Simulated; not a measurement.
The system is In2Au.

```
Au In
1.0
     0.00000    3.25100    3.25100
     3.25100    0.00000    3.25100
     3.25100    3.25100    0.00000
Au In
1 2
Direct
  0.00000 0.00000 0.00000
  0.75000 0.75000 0.75000
  0.25000 0.25000 0.25000
```

Program: an electronic-structure code. Alike in all runs: task band structure; potentials or basis built-in PAW; cell as given; smearing fermi-dirac 0.05 eV.

**Question.** Order these runs on this cell by their pressure, lowest first.
A. level r2SCAN; spin off; k mesh 4 × 4 × 4; cutoff (eV) 500; mesh quality coarse
B. level PBEsol; spin SOC, no magnetisation; k mesh 7 × 7 × 7; cutoff (eV) 420; mesh quality not flagged
C. level LDA; spin off; k mesh 4 × 4 × 4; cutoff (eV) 420; mesh quality coarse
D. level BLYP; spin off; k mesh 7 × 7 × 7; cutoff (eV) 420; mesh quality not flagged

**Answer.** C (-1.2 GPa), B (0.8 GPa), A (2.7 GPa), D (12.3 GPa).

Caveats: some runs use coarse meshes; the PAW data sets come from PBE, with cores solved anew for the run's functional, which leaves a small shift of forces and pressure; the potentials were made for another functional, which shifts forces and pressure (some runs).

Not every run made on this cell is shown here.

Wall times with 3 atoms in the input: BLYP band structure, 4.3 s; LDA band structure, 6.6 s; r2SCAN band structure, 8.2 s; PBEsol band structure with spin-orbit coupling, 57 s. They ran on 2 threads of Arm Neoverse V1 or Arm Neoverse V2. This isn't a like-for-like benchmark. The hosts were shared with other jobs. The program was a development build.
